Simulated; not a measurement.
**HgPt (P4/mmm) under several functionals**

Plane-wave DFT with scalar-relativistic PAW potentials. The same structure was relaxed (cell and atoms, symmetry kept) in separate runs at each level. No spin polarisation.

```tsv
level	cutoff (eV)	k mesh	V (Å³/atom)	a (Å)	c (Å)	B0 (GPa)
PBEsol	420	14×14×12	17.158	2.977	3.872	–
r2SCAN	500	14×14×12	17.591	3.004	3.899	162
PBE	420	14×14×10	18.061	3.030	3.933	–
```

Question: Where does LDA (420 eV, k mesh 14×14×12) fall?

Answer: V (Å³/atom) 16.737, a (Å) 2.953, c (Å) 3.839. Its volume is the smallest of the set. The usual order of volumes, LDA < PBEsol < PBE, holds here (16.737, 17.158, 18.061 Å³/atom). As a rule LDA overbinds; PBEsol, built on the gradient expansion of slowly varying densities, lies between LDA and PBE; PBE's stronger gradient term for exchange weakens bonds. r2SCAN lies 2.6 % under PBE in volume.

Spin–orbit coupling is left out, which can shift energies with elements as heavy as these.

Run times: 8 of the runs behind this (inputs of 2 atoms) needed 36 s to 6.1 min of wall time each (median 97 s), on one thread of various Arm Neoverse and Intel Xeon processors. The hosts were shared, so the times are rough. The program was a development build.
